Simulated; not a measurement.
# Two states of SrFeO₂

```
Sr Fe O
1.0
     4.03379    0.00000    0.00000
     0.00000    4.03379    0.00000
     0.00000    0.00000    7.02401
Sr Fe O
2 2 4
Direct
  0.50000 0.50000 0.25000
  0.50000 0.50000 0.75000
  0.00000 0.00000 0.00000
  0.00000 0.00000 0.50000
  0.50000 0.00000 0.00000
  0.50000 0.00000 0.50000
  0.00000 0.50000 0.00000
  0.00000 0.50000 0.50000
```

Level: PBE, with U_eff = 2.71 eV on Fe d (all-electron-ortho-atomic projectors); 420 eV; 5×5×3 (shifted by 0.5, 0.5, 0.5 steps) mesh; cold occupations (width 0.0244 eV); the program, fixed geometry.

State A: Fe3 up, Fe4 down (collinear spin). State B: Fe3 down, Fe4 down (collinear spin).

**Question.** Compare the two self-consistent states.

**Answer.** State A is lower by 1.0 meV an atom at zero smearing. So small a gap isn't resolved on this mesh where a state is a metal.

```tsv
state	free energy (meV/atom)	largest moment in a small sphere (μB)	net moment (μB/cell)	gap on mesh (eV)	pressure (GPa)	largest force (eV/Å)
A	0.0	3.33	0.00	metal	0.4	0.00
B	1.0	3.31	7.89	metal	0.2	0.00
```

Origin: a database entry at a rescaled volume. Caveats: another magnetic order, which this cell may not hold, can open a gap; the k mesh is coarse if the cell is a metal.

Cost: of two timed runs behind this (inputs of 8 atoms), the shorter took 41 s of wall time and the longer 48 s, on one thread (processor not recorded). The program was a development build.
